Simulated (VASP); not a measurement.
# MgTe: band structure with r2SCAN50

MgTe:

```
Te Mg
1.0
     4.52000    0.00000    0.00000
    -2.26000    3.91443    0.00000
     0.00000    0.00000    7.33000
Te Mg
2 2
Direct
  0.66667 0.33333 0.88500
  0.33333 0.66667 0.38500
  0.66667 0.33333 0.50000
  0.33333 0.66667 0.00000
```

| Property | Result |
| --- | --- |
| Program | VASP 6.6.1 |
| Task | band structure |
| Functional | r2SCAN50 |
| Potentials or basis | VASP PAW PBE potentials, release 64 (Te, Mg) |
| Cutoff | 520 eV |
| k mesh | 4 × 4 × 2 |
| Occupations | fermi-dirac, width 0.05 eV |
| Spin | no spin polarisation |
| Grid for exact exchange (PRECFOCK) | Fast |
| Exchange at q = 0 | truncated |
| Further INCAR settings | ALGO = Normal; EDIFF = 1e-06 |

```yaml
Pressure: 0.2 GPa
Largest_force: 0.229 eV/Å
Band_gap_on_the_k_mesh: 5.56 eV, direct
Band_gap_along_the_path: 5.56 eV, direct
```

Forces on the atoms (eV/Å):
```
Te   0.000  0.000 -0.229
Te   0.000  0.000 -0.229
Mg   0.000  0.000  0.229
Mg   0.000  0.000  0.229
```

Stress tensor (GPa, compression positive):
```
 0.76  0.00  0.00
 0.00  0.76  0.00
 0.00  0.00 -0.81
```

Levels at the corners of the path, in eV from the valence-band top:
```tsv
point	band 4	band 5	band 6	band 7	band 8	band 9	band 10	band 11	band 12
Γ	-0.77	-0.77	-0.15	-0.15	0.00	5.56	6.05	8.63	8.65
M	-3.36	-2.47	-1.70	-1.23	-0.72	6.10	6.98	7.43	8.89
M	-3.36	-2.47	-1.70	-1.23	-0.72	6.10	6.98	7.43	8.89
K	-3.24	-3.11	-1.88	-1.77	-1.77	6.44	9.36	9.46	9.53
K	-3.24	-3.11	-1.88	-1.77	-1.77	6.44	9.35	9.44	9.75
Γ	-0.77	-0.77	-0.15	-0.15	0.00	5.56	6.05	8.63	8.98
Γ	-0.77	-0.77	-0.15	-0.15	0.00	5.56	6.05	8.63	8.68
A	-2.43	-0.48	-0.48	-0.48	-0.48	6.63	6.63	8.88	8.89
A	-2.43	-0.48	-0.48	-0.48	-0.48	6.63	6.63	8.88	8.89
L	-4.05	-1.26	-1.26	-1.15	-1.15	6.22	6.22	7.43	7.43
L	-4.05	-1.26	-1.26	-1.15	-1.15	6.22	6.22	7.43	7.43
H	-3.74	-2.58	-2.58	-0.83	-0.83	7.09	7.09	8.30	8.30
H	-3.74	-2.58	-2.58	-0.83	-0.83	7.09	7.09	8.30	8.30
A	-2.43	-0.48	-0.48	-0.48	-0.48	6.63	6.63	8.88	8.89
L	-4.05	-1.26	-1.26	-1.15	-1.15	6.22	6.22	7.43	7.43
M	-3.36	-2.47	-1.70	-1.23	-0.72	6.10	6.98	7.43	8.89
K	-3.24	-3.11	-1.88	-1.77	-1.77	6.44	9.35	9.45	9.71
H	-3.74	-2.58	-2.58	-0.83	-0.83	7.09	7.09	8.30	8.30
```

It took 14 min on 1 thread of Intel(R) Xeon(R) Platinum 8559C (Emerald Rapids), on a shared host, peak memory 0.31 GiB.

Caveat: the k mesh is coarse (spacing up to 0.43 Å⁻¹), so the values aren't converged, least of all with exact exchange; the PAW data sets were made with another functional, which shifts forces and pressure a little; spin-orbit coupling is left out, which moves the levels of the heavy elements.
